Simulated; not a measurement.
# Two runs on CsI

The cell is COD entry 9008790, as deposited and not checked against the literature; nothing was relaxed. The listed cell was then made from it by scaling, straining or moving an atom.

First run: DFT, PBE, all-electron LAPW, scalar-relativistic.

Command: `dft run input.yaml --threads 1 --pin off --max-ram 2048MiB --backend cpu --events-out ev --progress --plain --runs-dir out` The run took 17 s on 1 thread of Intel(R) Xeon(R) Platinum 8259CL CPU @ 2.50GHz (Skylake/Cascade Lake), on a shared host, peak memory 0.34 GiB.

```yaml
crystal:
  lattice:
    - [4.5667, 0.0, 0.0]
    - [0.0, 4.5667, 0.0]
    - [0.0, 0.0, 4.5667]
  atoms:
    - { symbol: Cs, position: [0.0, 0.0, 0.0] }
    - { symbol: I, position: [0.5437953008, 0.5, 0.5] }
kpoints:
  mp_grid: { grid: [7, 7, 7] }
scf:
  occupations: { method: fermi_dirac, width: 0.01 }
hamiltonian:
  xc: pbe
  pseudopotentials: { kind: all_electron, lapw: { basis_error: 0.00025 } }
output:
  forces: true
  stress: true
  eigenvalues: true
```

Result: converged; pressure 0.89 GPa; largest force 0.157 eV/Å; gap on the k mesh 3.92 eV (the mesh can miss the band edges); 8 SCF iterations.

Spin–orbit coupling is left out, though it moves levels of the heavy atoms by tenths of an eV or more.

A second input differs as follows:

```diff
@@ -8,7 +8,8 @@
     - { symbol: I, position: [0.5437953008, 0.5, 0.5] }
 kpoints:
-  mp_grid: { grid: [7, 7, 7] }
+  mp_grid: { grid: [1, 1, 1] }
 scf:
   occupations: { method: fermi_dirac, width: 0.01 }
+  max_iter: 80
 hamiltonian:
   xc: pbe
```

Task: What is wrong with it, and what does the program do?

Result: The fault is one k-point for a small cell. The run converged; energy at zero smearing +1996.8 meV/atom from the first run; pressure 13.92 GPa; largest force 0.399 eV/Å; gap on the k mesh 3.61 eV (the mesh can miss the band edges); 9 SCF iterations. Such numbers aren't properties of the crystal. The log ends:
```
       14.063260      -0.000000       0.000000
       -0.000000      13.850649       0.000000
        0.000000       0.000000      13.850649
  P = ⅓ Tr σ = 13.9215 GPa (139.215 kbar)
--- Band table (eV) ---
  k-point 0: bands = ["-207.4677", "-165.6660", "-148.0094", "-148.0082", "-148.0082", "-112.6685", "-112.6606", "-112.6606", "-61.5454", "-61.5444", "-61.5444", "-61.5442", "-61.5433", "-35.4917", "-35.4832", "-35.4825", "-35.4825", "-35.4762", "-14.3113", "-3.7596", "-1.0654", "-1.0654", "-1.0590", "6.5585", "6.5914", "6.5914", "10.1981", "10.3550", "10.4325", "13.7964", "13.8443", "13.8443"]
```
